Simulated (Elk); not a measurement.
CrCuSe2 (R3m): Fourier components of the computed spin density

```xyz
4
Lattice="1.8380 1.0612 6.4567 -1.8380 1.0612 6.4567 0.0000 -2.1223 6.4567" Properties=species:S:1:pos:R:3 pbc="T T T"
Cr    0.0000    0.0000    0.0000
Cu    0.0000    0.0000    2.7893
Se    0.0000    0.0000    5.0556
Se    0.0000    0.0000   14.3144
```

The geometry is a structure as deposited in COD, held fixed and not relaxed.

Functional, mesh and filling: LDA, 7×7×7 k mesh, Fermi–Dirac smearing of 0.05 eV. Elk is version 11.2.3 with local patches, all-electron APW+lo. Site moments are integrated in spheres about the atoms. Seed fields start moments on Cr1↑.

Site moments (μB): Cr1 2.62, Cu2 0.00, Se3 -0.07, Se4 -0.02. Cell moment 2.99 μB.

F_M is the Fourier component of the spin density over the cell (no orbital part, no thermal factor), F_c that of the electron density; indices refer to the reciprocal vectors of the cell shown.

```json
{"h k l": "0 0 0", "equivalent reflections": "1", "sin θ/λ (1/Å)": "0.000", "size of F_M (μB/cell)": "2.991", "size of F_c (e/cell)": "121.00"}
{"h k l": "-1 -1 -1", "equivalent reflections": "2", "sin θ/λ (1/Å)": "0.077", "size of F_M (μB/cell)": "2.807", "size of F_c (e/cell)": "15.65"}
{"h k l": "-2 -2 -2", "equivalent reflections": "2", "sin θ/λ (1/Å)": "0.155", "size of F_M (μB/cell)": "2.336", "size of F_c (e/cell)": "25.48"}
{"h k l": "0 1 0", "equivalent reflections": "6", "sin θ/λ (1/Å)": "0.159", "size of F_M (μB/cell)": "2.170", "size of F_c (e/cell)": "36.54"}
{"h k l": "-1 0 -1", "equivalent reflections": "6", "sin θ/λ (1/Å)": "0.165", "size of F_M (μB/cell)": "2.167", "size of F_c (e/cell)": "49.37"}
{"h k l": "-1 -1 -2", "equivalent reflections": "6", "sin θ/λ (1/Å)": "0.188", "size of F_M (μB/cell)": "1.834", "size of F_c (e/cell)": "51.47"}
{"h k l": "2 2 1", "equivalent reflections": "6", "sin θ/λ (1/Å)": "0.203", "size of F_M (μB/cell)": "1.810", "size of F_c (e/cell)": "23.21"}
{"h k l": "3 3 3", "equivalent reflections": "2", "sin θ/λ (1/Å)": "0.232", "size of F_M (μB/cell)": "1.613", "size of F_c (e/cell)": "28.62"}
{"h k l": "-3 -2 -2", "equivalent reflections": "6", "sin θ/λ (1/Å)": "0.239", "size of F_M (μB/cell)": "1.371", "size of F_c (e/cell)": "62.01"}
{"h k l": "-2 -3 -3", "equivalent reflections": "6", "sin θ/λ (1/Å)": "0.259", "size of F_M (μB/cell)": "1.316", "size of F_c (e/cell)": "72.09"}
{"h k l": "-1 0 1", "equivalent reflections": "6", "sin θ/λ (1/Å)": "0.272", "size of F_M (μB/cell)": "1.192", "size of F_c (e/cell)": "84.57"}
{"h k l": "-2 0 -1", "equivalent reflections": "12", "sin θ/λ (1/Å)": "0.283", "size of F_M (μB/cell)": "1.104", "size of F_c (e/cell)": "10.68"}
{"h k l": "-4 -3 -3", "equivalent reflections": "6", "sin θ/λ (1/Å)": "0.302", "size of F_M (μB/cell)": "1.001", "size of F_c (e/cell)": "39.72"}
{"h k l": "-4 -4 -4", "equivalent reflections": "2", "sin θ/λ (1/Å)": "0.310", "size of F_M (μB/cell)": "1.048", "size of F_c (e/cell)": "46.75"}
{"h k l": "-2 -3 -1", "equivalent reflections": "12", "sin θ/λ (1/Å)": "0.313", "size of F_M (μB/cell)": "0.906", "size of F_c (e/cell)": "20.59"}
{"h k l": "1 1 -1", "equivalent reflections": "6", "sin θ/λ (1/Å)": "0.315", "size of F_M (μB/cell)": "0.931", "size of F_c (e/cell)": "27.44"}
{"h k l": "2 0 0", "equivalent reflections": "6", "sin θ/λ (1/Å)": "0.318", "size of F_M (μB/cell)": "0.861", "size of F_c (e/cell)": "39.62"}
{"h k l": "-4 -4 -3", "equivalent reflections": "6", "sin θ/λ (1/Å)": "0.324", "size of F_M (μB/cell)": "0.926", "size of F_c (e/cell)": "30.35"}
{"h k l": "-2 0 -2", "equivalent reflections": "6", "sin θ/λ (1/Å)": "0.331", "size of F_M (μB/cell)": "0.905", "size of F_c (e/cell)": "41.13"}
{"h k l": "3 1 1", "equivalent reflections": "6", "sin θ/λ (1/Å)": "0.340", "size of F_M (μB/cell)": "0.739", "size of F_c (e/cell)": "18.48"}
{"h k l": "3 4 2", "equivalent reflections": "12", "sin θ/λ (1/Å)": "0.358", "size of F_M (μB/cell)": "0.700", "size of F_c (e/cell)": "23.88"}
{"h k l": "-3 -3 -1", "equivalent reflections": "6", "sin θ/λ (1/Å)": "0.362", "size of F_M (μB/cell)": "0.751", "size of F_c (e/cell)": "50.57"}
{"h k l": "-4 -5 -4", "equivalent reflections": "6", "sin θ/λ (1/Å)": "0.371", "size of F_M (μB/cell)": "0.693", "size of F_c (e/cell)": "14.86"}
{"h k l": "2 2 4", "equivalent reflections": "6", "sin θ/λ (1/Å)": "0.376", "size of F_M (μB/cell)": "0.551", "size of F_c (e/cell)": "60.11"}
{"h k l": "5 5 5", "equivalent reflections": "2", "sin θ/λ (1/Å)": "0.387", "size of F_M (μB/cell)": "0.716", "size of F_c (e/cell)": "58.90"}
{"h k l": "-5 -5 -4", "equivalent reflections": "6", "sin θ/λ (1/Å)": "0.394", "size of F_M (μB/cell)": "0.640", "size of F_c (e/cell)": "6.08"}
{"h k l": "-4 -4 -2", "equivalent reflections": "6", "sin θ/λ (1/Å)": "0.407", "size of F_M (μB/cell)": "0.575", "size of F_c (e/cell)": "34.48"}
{"h k l": "3 5 4", "equivalent reflections": "12", "sin θ/λ (1/Å)": "0.412", "size of F_M (μB/cell)": "?", "size of F_c (e/cell)": "40.00"}
{"h k l": "-2 0 1", "equivalent reflections": "12", "sin θ/λ (1/Å)": "0.416", "size of F_M (μB/cell)": "0.511", "size of F_c (e/cell)": "22.80"}
{"h k l": "2 1 -1", "equivalent reflections": "12", "sin θ/λ (1/Å)": "0.419", "size of F_M (μB/cell)": "0.515", "size of F_c (e/cell)": "34.66"}
{"h k l": "-5 -3 -3", "equivalent reflections": "6", "sin θ/λ (1/Å)": "0.423", "size of F_M (μB/cell)": "0.362", "size of F_c (e/cell)": "26.35"}
{"h k l": "-1 -3 0", "equivalent reflections": "12", "sin θ/λ (1/Å)": "0.428", "size of F_M (μB/cell)": "0.438", "size of F_c (e/cell)": "?"}
{"h k l": "3 0 2", "equivalent reflections": "12", "sin θ/λ (1/Å)": "0.435", "size of F_M (μB/cell)": "?", "size of F_c (e/cell)": "15.79"}
{"h k l": "-5 -6 -5", "equivalent reflections": "6", "sin θ/λ (1/Å)": "0.442", "size of F_M (μB/cell)": "0.473", "size of F_c (e/cell)": "27.50"}
{"h k l": "2 1 4", "equivalent reflections": "12", "sin θ/λ (1/Å)": "0.453", "size of F_M (μB/cell)": "0.314", "size of F_c (e/cell)": "43.49"}
{"h k l": "5 5 3", "equivalent reflections": "6", "sin θ/λ (1/Å)": "0.460", "size of F_M (μB/cell)": "0.406", "size of F_c (e/cell)": "13.30"}
```

Fill in "size of F_M (μB/cell)" for the row "3 5 4".

0.498.

What belongs in the row "-1 -3 0", column "size of F_c (e/cell)"?

36.01.

Fill in "size of F_M (μB/cell)" for the row "3 0 2".

0.476.

One atom carries nearly all of the moment. What form factor |F_M|/|F_M(000)| does (-1 0 -1) give?

0.72 at sin θ/λ = 0.165 1/Å.

Elk makes no search for lower states. None of this fixes the real material's magnetic order: only patterns that fit the cell were computed, at zero temperature, with a functional that can overstate moments.

The Elk run behind this (4 atoms in its input) took 5.3 min (wall time) on 2 threads of AMD EPYC 7R13 (Zen 3). Command: `OMP_NUM_THREADS=2 elk`. The host was shared, so the time is rough.
